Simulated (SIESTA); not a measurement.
**PtS2 in SIESTA: the effect of basis**

The system is PtS2.

```xyz
3
Lattice="3.5432 0.0000 0.0000 -1.7716 3.0685 0.0000 0.0000 0.0000 5.0388" Properties=species:S:1:pos:R:3 pbc="T T T"
Pt    0.0000    0.0000    0.0000
S     1.7716    1.0228    3.8950
S     0.0000    2.0457    1.1438
```

Alike in all runs:

- Program: SIESTA 5.4.2
- Task: single point
- Functional: PBE
- Potentials or basis: PseudoDojo 0.4 standard (PBE files)
- Grid cutoff: 800 Ry
- Energy shift: 0.003 Ry
- k mesh: 9 × 9 × 5
- Occupations: fermi-dirac, width 0.05 eV
- Spin: no spin polarisation

**Question.** One run gave: gap on the mesh 0.71 eV; pressure 33.0 GPa; largest force 3.99 eV/Å. Which basis did it use?
A. DZP
B. SZP
C. SZ
D. DZDP
E. TZP

**Answer.** C.

| basis | gap on the mesh (eV) | pressure (GPa) | largest force (eV/Å) |
| --- | --- | --- | --- |
| SZ | 0.71 | 33.0 | 3.99 |
| SZP | 0.91 | 17.0 | 2.28 |
| DZ | 0.81 | 22.7 | 3.50 |
| DZP | 0.97 | 14.7 | 1.92 |
| DZDP | 0.98 | 15.2 | 1.91 |
| TZP | 0.97 | 13.4 | 1.67 |
| TZDP | 0.98 | 13.7 | 1.67 |

Caveats: short orbitals over semicore shells can move pressures by several GPa; spin-orbit coupling is left out, which moves the levels of the heavy elements; an odd mesh through Γ misses points on the zone boundary, where band edges often lie; the basis of atomic orbitals isn't converged, which shifts pressures, moduli and gaps; forces of over 1 eV/Å show positions far from the minimum, so gaps and moduli don't describe the material at rest; the basis has no polarisation orbitals (some runs); the pressure on the cell as given is tens of GPa (some runs).

Cost: 7 timed runs behind this (PBE single point; inputs of 3 atoms) took 24 to 99 s of wall time each (median 50 s), on one thread of AMD EPYC 7R43 (Zen 3). Launch command of the longest: `siesta PtS2.fdf > PtS2.out 2>&1`. The hosts were shared, so the times are rough.
